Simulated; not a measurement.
**CaAl2SiO6: do the settings matter for the field gradients?**

This input was run with an electronic-structure code:

```yaml
crystal:
  lattice:
    - [4.860545, -4.360734, 0.0]
    - [4.860545, 4.360734, 0.0]
    - [-1.478667, 0.0, 5.128195]
  atoms:
    - { symbol: Ca, position: [0.311277, 0.688723, 0.0] }
    - { symbol: Ca, position: [0.68912, 0.31088, 0.5] }
    - { symbol: Al, position: [0.383893, 0.186056, 0.961428] }
    - { symbol: Al, position: [0.813944, 0.616107, 0.038572] }
    - { symbol: Al, position: [0.90928, 0.09072, 0.0] }
    - { symbol: Al, position: [0.091094, 0.908906, 0.5] }
    - { symbol: Si, position: [0.613856, 0.805116, 0.533893] }
    - { symbol: Si, position: [0.194884, 0.386144, 0.466107] }
    - { symbol: O, position: [0.177997, 0.013126, 0.862444] }
    - { symbol: O, position: [0.64214, 0.101647, 0.071364] }
    - { symbol: O, position: [0.370451, 0.34244, 0.72357] }
    - { symbol: O, position: [0.986874, 0.822003, 0.137556] }
    - { symbol: O, position: [0.898353, 0.35786, 0.928636] }
    - { symbol: O, position: [0.65756, 0.629549, 0.27643] }
    - { symbol: O, position: [0.804632, 0.969071, 0.618457] }
    - { symbol: O, position: [0.374644, 0.902052, 0.446195] }
    - { symbol: O, position: [0.62218, 0.671057, 0.763628] }
    - { symbol: O, position: [0.030929, 0.195368, 0.381543] }
    - { symbol: O, position: [0.097948, 0.625356, 0.553805] }
    - { symbol: O, position: [0.328943, 0.37782, 0.236372] }
kpoints:
  mp_grid: { grid: [3, 3, 4] }
scf:
  occupations: { method: fermi_dirac, width: 0.02 }
hamiltonian:
  xc: revpbe
  pseudopotentials: { kind: paw }
output:
  forces: true
  stress: true
  populations: true
  efg:
    quadrupole_moments_barn: { Ca: -0.0408, Al: 0.1466, O: -0.02558 }
    contact_densities: true
total_charge: 1
```

It converged. Of its output the block on the nuclei alone is shown, without the SCF iterations, energies, forces and stress (one atom of each set):

```
--- PAW observables at the nuclei: V_zz in 10²¹ V/m², potentials from the cell's mean, atoms counted from 1 ---
  atom   1  Ca V_zz =    +3.422583   η = 0.5223   by run symmetry: allowed   C_q = -3.3765 MHz
            electrostatic potential = -2215.897237 V   contact ρ = 41275.190837 e/Å³
  atom   2  Ca V_zz =    +3.464168   η = 0.1990   by run symmetry: allowed   C_q = -3.4175 MHz
            electrostatic potential = -2215.948546 V   contact ρ = 41275.177385 e/Å³
  atom   3  Al V_zz =    -2.316193   η = 0.4717   by run symmetry: allowed   C_q = -8.2104 MHz
            electrostatic potential = -1229.914336 V   contact ρ = 10088.242678 e/Å³
  atom   5  Al V_zz =    +1.926514   η = 0.2092   by run symmetry: allowed   C_q = +6.8291 MHz
            electrostatic potential = -1228.562364 V   contact ρ = 10085.997415 e/Å³
  atom   6  Al V_zz =    -2.315884   η = 0.1195   by run symmetry: allowed   C_q = -8.2093 MHz
            electrostatic potential = -1228.317033 V   contact ρ = 10085.813402 e/Å³
  atom   7  Si V_zz =    -1.609209   η = 0.6279   by run symmetry: allowed
            electrostatic potential = -1358.705569 V   contact ρ = 12812.149536 e/Å³
  atom   9  O  V_zz =    -3.172453   η = 0.1650   by run symmetry: allowed   C_q = +1.9622 MHz
            electrostatic potential = -623.120621 V   contact ρ = 2158.212965 e/Å³
  atom  10  O  V_zz =    -4.873755   η = 0.6830   by run symmetry: allowed   C_q = +3.0145 MHz
            electrostatic potential = -623.093259 V   contact ρ = 2159.415945 e/Å³
  atom  11  O  V_zz =    +5.617886   η = 0.2221   by run symmetry: allowed   C_q = -3.4748 MHz
            electrostatic potential = -622.915276 V   contact ρ = 2157.769916 e/Å³
  atom  15  O  V_zz =    +5.341435   η = 0.7118   by run symmetry: allowed   C_q = -3.3038 MHz
            electrostatic potential = -622.713704 V   contact ρ = 2158.321920 e/Å³
  atom  16  O  V_zz =    +5.684148   η = 0.1105   by run symmetry: allowed   C_q = -3.5158 MHz
            electrostatic potential = -622.982906 V   contact ρ = 2158.734843 e/Å³
  atom  17  O  V_zz =    +5.376877   η = 0.3403   by run symmetry: allowed   C_q = -3.3257 MHz
            electrostatic potential = -622.869981 V   contact ρ = 2157.922447 e/Å³
```

(1) Can these gradients be trusted, and how do they compare with a run on standard settings?

Answers

(1) Only as results of these settings. Against the standard input the change is `total_charge`: not typed → 1; `hamiltonian.xc`: pbe → revpbe. A site carries the number of its first atom; V_zz in 10²¹ V/m².

| site | atom | V_zz standard | η standard | V_zz here | η here |
| --- | --- | --- | --- | --- | --- |
| Ca1 | 1 | 3.26 | 0.53 | 3.42 | 0.52 |
| Ca2 | 2 | 3.96 | 0.54 | 3.46 | 0.20 |
| Al3 | 3 | -2.69 | 0.43 | -2.32 | 0.47 |
| Al5 | 5 | 2.39 | 0.27 | 1.93 | 0.21 |
| Al6 | 6 | -2.36 | 0.12 | -2.32 | 0.12 |
| Si | 7 | -1.64 | 0.64 | -1.61 | 0.63 |
| O9 | 9 | -3.87 | 0.33 | -3.17 | 0.16 |
| O10 | 10 | 4.71 | 0.41 | -4.87 | 0.68 |
| O11 | 11 | 5.71 | 0.26 | 5.62 | 0.22 |
| O15 | 15 | 5.57 | 0.64 | 5.34 | 0.71 |
| O16 | 16 | 6.90 | 0.16 | 5.68 | 0.11 |
| O17 | 17 | 5.77 | 0.32 | 5.38 | 0.34 |

The largest change of V_zz along a kept axis is on O16, from 6.90 to 5.68. The whole tensor moves most on O10, by 7.03 along its most changed direction. In per cent, |V_zz| changes by -13 to +5 on Ca, -19 to -2 on Al, -18 to -2 on O (all sites that start above 2, bar those whose gradient vanishes or changes sign or whose main axis turns by over 40°). Where |V_zz| stays above 0.1 and the axes keep their order, η moves most on Ca2, from 0.54 to 0.20. On O10 the largest principal value lies along another axis in the second run, so the two V_zz can't be compared directly. The changed cell holds a charge of +1 on a uniform background, so it isn't the neutral crystal. It has an odd number of electrons and no spin polarisation, so the extra carrier is shared by both spins and spread out, where a real one carries spin and can localise. At these positions the changed run has forces up to 1.0 eV/Å, so its atoms aren't at their own equilibrium. The gap no longer holds the Fermi energy in the changed run, so its gradients also hang on the k-mesh and the smearing. SCF iterations: 8 and 13.

Timing: of two timed runs behind this (inputs of 20 atoms), the shorter needed 33 s of wall time and the longer 38 s, on one thread of Arm Neoverse V2. Launch command: `dft run input.yaml --threads 1 --pin off --max-ram 2560MiB --backend cpu --events-out ev --progress --plain --runs-dir out`. The hosts were shared, so the times are rough. The program was a development build.
